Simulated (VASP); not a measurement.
This VASP 6.6.1 run on AlAs needs a look.

File INCAR:

```
PREC     = Accurate       # precision mode
ENCUT    = 520            # plane-wave cutoff, eV
EDIFF    = 1E-8           # SCF threshold, eV
ISMEAR   = 0              # smearing method
SIGMA    = 0.05           # smearing width, eV
LREAL    = False          # projectors in reciprocal space
LASPH    = True           # aspherical terms in the spheres
NELM     = 74             # most SCF steps
ALGO     = Damped         # electronic algorithm
ISIF     = 2              # what is computed and relaxed
LWAVE    = False          # write WAVECAR
LCHARG   = False          # write CHGCAR
GGA      = PE             # functional
IVDW     = 1              # dispersion correction
LEPSILON = True           # dielectric tensor by DFPT
TIME     = 4.0
```

Contents of KPOINTS:

```
regular mesh
0
Gamma
  8 8 8
```

The input POSCAR:

```
AlAs
1.0
    0.0000000000      2.7528154137      2.7528154137
    2.7528154137      0.0000000000      2.7528154137
    2.7528154137      2.7528154137      0.0000000000
As Al
1 1
Direct
    0.7500000000      0.7500000000      0.7500000000
    0.0000000000      0.0000000000      0.0000000000
```

Potentials or basis: VASP PAW PBE potentials, release 64 (As, Al).

Run with:

```sh
$ cat potpaw_PBE.64/As/POTCAR potpaw_PBE.64/Al/POTCAR > POTCAR
$ mpirun -np 1 vasp_std > vasp.out
```

OUTCAR:

```text
PREC = Accurate
   ENCUT = 520
   EDIFF = 1E-8
   ISMEAR = 0
   LREAL = False
   LASPH = True
   NELM = 74
   ISIF = 2
   GGA = PE
   IVDW = 1
   LEPSILON = True
  IVDW =   1

 ion  position               nearest neighbor table
   1  0.750  0.750  0.750-   2 2.38   2 2.38   2 2.38   2 2.38
   2  0.000  0.000  0.000-   1 2.38   1 2.38   1 2.38   1 2.38

  LATTYP: Found a face centered cubic cell.
 ALAT       =     5.5056308274

  Lattice vectors:

[... 536 lines left out ...]
 -----------------------------------------------------------------------------
    -0.86966  3.35533  0.00000
     3.35533 -0.86966  0.00000
     0.00000  0.00000  1.75746

 MACROSCOPIC STATIC DIELECTRIC TENSOR (including local field effects in DFT)
 ------------------------------------------------------
         136.556616     0.000000    -0.000000
           0.000000   136.556616     0.000000
          -0.000000    -0.000000   136.556616
 ------------------------------------------------------

 PIEZOELECTRIC TENSOR (including local field effects)  for field in x, y, z        (e  Angst)
          XX          YY          ZZ          XY          YZ          ZX
  --------------------------------------------------------------------------------
  x     0.00000     0.00000     0.00000     0.00000     9.53568     0.00000
  y    -0.00000     0.00000    -0.00000     0.00000     0.00000     9.53568
  z     0.00000    -0.00000    -0.00000     9.53568     0.00000     0.00000

 PIEZOELECTRIC TENSOR (including local field effects)  for field in x, y, z        (C/m^2)
          XX          YY          ZZ          XY          YZ          ZX
  --------------------------------------------------------------------------------
  x     0.00000     0.00000     0.00000     0.00000     3.66185     0.00000
  y    -0.00000     0.00000    -0.00000     0.00000     0.00000     3.66185
  z     0.00000    -0.00000    -0.00000     3.66185     0.00000     0.00000

 BORN EFFECTIVE CHARGES (including local field effects) (in |e|, cummulative output)
 ---------------------------------------------------------------------------------
 ion    1
    1    10.28831     0.00000     0.00000
    2    -0.00000    10.28831     0.00000
    3     0.00000    -0.00000    10.28831
 ion    2
    1   -10.28831    -0.00000    -0.00000
    2     0.00000   -10.28831    -0.00000
    3    -0.00000     0.00000   -10.28831
```

On the terminal:

```text
POSCAR found type information on POSCAR AsAl
[... 52 lines left out ...]
 dielectric tensor                  component  3 :  -138.692    34.907   145.742
 Born effective charges drift removed
```

Problem. How did it end, and where is the flaw?

Solution. The run did not converge. The input holds a flaw that was put in on purpose: damping step far too long (ALGO = Damped; TIME = 4).

Timing: the VASP run behind this (2 atoms in its input) lasted 3.4 min of wall time on one MPI rank of Intel Xeon 6975P-C (Granite Rapids). The host was shared, so the time is rough.
